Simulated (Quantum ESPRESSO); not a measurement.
Write the native input for Quantum ESPRESSO 7.5 that does the following.

| Item | Value |
| --- | --- |
| Task | band structure |
| Functional | PBEsol |
| Potentials or basis | GBRV 1.5 PBEsol |
| Cutoff | 612 eV |
| Density cutoff | 4898 eV |
| k mesh | 7 × 7 × 7 |
| Occupations | fermi-dirac, width 0.05 eV |
| Spin | no spin polarisation |
| Mixing beta | 0.5 |
| Most SCF iterations | 120 |
| SCF threshold | 1.2e-09 Ry |

Crystal: SiS2.

```
S Si
1.0
    -2.77961    2.77961    4.33698
     2.77961   -2.77961    4.33698
     2.77961    2.77961   -4.33698
S Si
4 2
Direct
  0.65799 0.62500 0.53299
  0.37500 0.90799 0.03299
  0.87500 0.34201 0.96701
  0.09201 0.12500 0.46701
  0.00000 0.00000 0.00000
  0.75000 0.25000 0.50000
```

The cell comes from a database or a generator and needn't be the stable form of this composition.

These files were run (other wordings do the same):

pw.in

```
&CONTROL
  calculation = 'scf'
  prefix = 'pwscf'
  outdir = './tmp'
  pseudo_dir = './pseudo'
  tprnfor = .true.
  tstress = .true.
  disk_io = 'low'
/
&SYSTEM
  ibrav = 0
  celldm(1) = 8
  nat = 6
  ntyp = 2
  ecutwfc = 45
  ecutrho = 360
  nbnd = 24
  occupations = 'smearing'
  smearing = 'fd'
  degauss = 0.00367493
/
&ELECTRONS
  conv_thr = 1.2d-09
  electron_maxstep = 120
  mixing_beta = 0.5
/
ATOMIC_SPECIES
S     32.0600 s_pbesol_v1.4.uspp.F.UPF
Si    28.0850 si_pbesol_v1.uspp.F.UPF
CELL_PARAMETERS alat
 -0.6565888133809   0.6565888133809   1.0244630224389
  0.6565888133809  -0.6565888133809   1.0244630224389
  0.6565888133809   0.6565888133809  -1.0244630224389
ATOMIC_POSITIONS crystal
S      0.6579888700    0.6250000000    0.5329888700
S      0.3750000000    0.9079888700    0.0329888700
S      0.8750000000    0.3420111300    0.9670111300
S      0.0920111300    0.1250000000    0.4670111300
Si     0.0000000000    0.0000000000    0.0000000000
Si     0.7500000000    0.2500000000    0.5000000000
K_POINTS automatic
7 7 7 0 0 0
```

bands.in

```
&CONTROL
  calculation = 'bands'
  prefix = 'pwscf'
  outdir = './tmp'
  pseudo_dir = './pseudo'
  disk_io = 'low'
  verbosity = 'high'
/
&SYSTEM
  ibrav = 0
  celldm(1) = 8
  nat = 6
  ntyp = 2
  ecutwfc = 45
  ecutrho = 360
  nbnd = 24
  occupations = 'smearing'
  smearing = 'fd'
  degauss = 0.00367493
/
&ELECTRONS
  conv_thr = 1d-08
  electron_maxstep = 120
  mixing_beta = 0.5
  diago_full_acc = .true.
  startingwfc = 'random'
/
ATOMIC_SPECIES
S     32.0600 s_pbesol_v1.4.uspp.F.UPF
Si    28.0850 si_pbesol_v1.uspp.F.UPF
CELL_PARAMETERS alat
 -0.6565888133809   0.6565888133809   1.0244630224389
  0.6565888133809  -0.6565888133809   1.0244630224389
  0.6565888133809   0.6565888133809  -1.0244630224389
ATOMIC_POSITIONS crystal
S      0.6579888700    0.6250000000    0.5329888700
S      0.3750000000    0.9079888700    0.0329888700
S      0.8750000000    0.3420111300    0.9670111300
S      0.0920111300    0.1250000000    0.4670111300
Si     0.0000000000    0.0000000000    0.0000000000
Si     0.7500000000    0.2500000000    0.5000000000
K_POINTS crystal
60
 0.0000000000  0.0000000000  0.0000000000 1
 0.0000000000  0.0000000000  0.0625000000 1
 0.0000000000  0.0000000000  0.1250000000 1
 0.0000000000  0.0000000000  0.1875000000 1
 0.0000000000  0.0000000000  0.2500000000 1
 0.0000000000  0.0000000000  0.3125000000 1
 0.0000000000  0.0000000000  0.3750000000 1
 0.0000000000  0.0000000000  0.4375000000 1
 0.0000000000  0.0000000000  0.5000000000 1
-0.0684609834  0.0684609834  0.5000000000 1
-0.1369219668  0.1369219668  0.5000000000 1
-0.2053829502  0.2053829502  0.5000000000 1
-0.2544857919  0.2544857919  0.4508971584 1
-0.3035886335  0.3035886335  0.4017943167 1
-0.3526914751  0.3526914751  0.3526914751 1
-0.3086050407  0.3086050407  0.3086050407 1
-0.2645186063  0.2645186063  0.2645186063 1
-0.2204321719  0.2204321719  0.2204321719 1
-0.1763457376  0.1763457376  0.1763457376 1
-0.1322593032  0.1322593032  0.1322593032 1
-0.0881728688  0.0881728688  0.0881728688 1
-0.0440864344  0.0440864344  0.0440864344 1
 0.0000000000  0.0000000000  0.0000000000 1
 0.0714285714  0.0714285714 -0.0714285714 1
 0.1428571429  0.1428571429 -0.1428571429 1
 0.2142857143  0.2142857143 -0.2142857143 1
 0.2857142857  0.2857142857 -0.2857142857 1
 0.3571428571  0.3571428571 -0.3571428571 1
 0.4285714286  0.4285714286 -0.4285714286 1
 0.5000000000  0.5000000000 -0.5000000000 1
 0.4508971584  0.5491028416 -0.4508971584 1
 0.4017943167  0.5982056833 -0.4017943167 1
 0.3526914751  0.6473085249 -0.3526914751 1
 0.2645186063  0.6104813937 -0.2645186063 1
 0.1763457376  0.5736542624 -0.1763457376 1
 0.0881728688  0.5368271312 -0.0881728688 1
 0.0000000000  0.5000000000  0.0000000000 1
 0.0416666667  0.4583333333  0.0416666667 1
 0.0833333333  0.4166666667  0.0833333333 1
 0.1250000000  0.3750000000  0.1250000000 1
 0.1666666667  0.3333333333  0.1666666667 1
 0.2083333333  0.2916666667  0.2083333333 1
 0.2500000000  0.2500000000  0.2500000000 1
 0.2916666667  0.2916666667  0.1741028416 1
 0.3333333333  0.3333333333  0.0982056833 1
 0.3750000000  0.3750000000  0.0223085249 1
 0.4166666667  0.4166666667 -0.0535886335 1
 0.4583333333  0.4583333333 -0.1294857919 1
 0.5000000000  0.5000000000 -0.2053829502 1
 0.5000000000  0.5000000000 -0.2544857919 1
 0.5000000000  0.5000000000 -0.3035886335 1
 0.5000000000  0.5000000000 -0.3526914751 1
 0.5000000000  0.5000000000 -0.4017943167 1
 0.5000000000  0.5000000000 -0.4508971584 1
 0.5000000000  0.5000000000 -0.5000000000 1
 0.0000000000  0.0000000000  0.5000000000 1
 0.0625000000  0.0625000000  0.4375000000 1
 0.1250000000  0.1250000000  0.3750000000 1
 0.1875000000  0.1875000000  0.3125000000 1
 0.2500000000  0.2500000000  0.2500000000 1
```

Potentials or basis: GBRV 1.5 PBEsol.

The run is started by

```console
$ OMP_NUM_THREADS=1 mpirun -n 2 pw.x -nk 2 -in pw.in > pw.out
$ OMP_NUM_THREADS=1 mpirun -n 2 pw.x -nk 2 -in bands.in > bands.out
```

Results of the run:

```json
{
 "Pressure": "0.1 GPa",
 "Largest force": "0.178 eV/Å",
 "Band gap on the k mesh": "3.12 eV, indirect (least direct gap 3.22 eV)",
 "Band gap along the path": "3.08 eV, indirect (least direct gap 3.22 eV)"
}
```

Caveat: some levels on the path didn't converge.

It took 2.6 min on 2 MPI ranks on AMD EPYC 7R43 64-Core Processor (Zen 3), with other jobs on the host, peak memory 0.6 GiB a rank.
